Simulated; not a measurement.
A (101) slab of NbN (P-6m2 (No. 187)), 12 planes, outer planes N (top) and Nb (bottom), with 12 atoms (Nb6N6) in a surface cell of A = 11.222 Å², as cut from the bulk:

```xyz
12
Lattice="2.9350 0.0000 0.0000 -1.4675 3.8237 0.0000 0.0000 0.0000 24.8108" Properties=species:S:1:pos:R:3 pbc="T T T"
Nb    1.4675    0.6226    7.5000
N     1.4675    2.8160    7.8165
Nb    0.0000    2.3122    9.3989
N     1.4675    0.6820    9.7154
Nb    0.0000    0.1782   11.2977
N     0.0000    2.3716   11.6142
Nb    1.4675    1.8678   13.1966
N     0.0000    0.2376   13.5131
Nb    0.0000    3.5574   15.0955
N     1.4675    1.9272   15.4120
Nb    0.0000    1.4234   16.9944
N     0.0000    3.6168   17.3108
```

Method: DFT PBEsol, scalar-relativistic, plane waves, PAW. Cutoff 420 eV; k points 13×9×1 on the computed 12-atom cell (Γ-centred); Gaussian smearing, width 0.10 eV; no spin polarisation. The cell repeats along c with a dipole correction in the vacuum.

Against the same 12 atoms in the bulk, the slab as cut lies 4.611 eV higher and the relaxed slab 4.354 eV higher.

Problem. Work out the surface energy before and after relaxation.

Solution. The slab has two faces, so γ = (E_slab − N·E_bulk)/(2A), the mean of both. As cut: 4.611/(2 × 11.222) = 0.2054 eV/Å², and 1 eV/Å² = 16.02 J/m², so γ = 3.29 J/m². Relaxed: 4.354/(2 × 11.222) = 0.1940 eV/Å² = 3.11 J/m². Relaxation recovers 6 % of the cost of cutting.

Problem. What is the ideal work of this cut, per area?

Solution. Griffith's ideal work is 2γ: 6.58 J/m² if the new faces stay rigid, 6.22 J/m² if they relax. Other cuts parallel to this plane can cost less. One thickness was run, 12 planes, so γ can still shift with it.

The reference crystal is a form of NbN, which isn't its usual structure.

Wall time of the runs, where recorded: PBEsol cell relaxation (2 atoms), 38 s; PBEsol single point (2 runs, 2 to 12 atoms), 19 s to 2.4 min each; PBEsol relaxation (12 atoms), 13 min. They ran on one thread (processor not recorded). This isn't a like-for-like benchmark. The program was a development build.
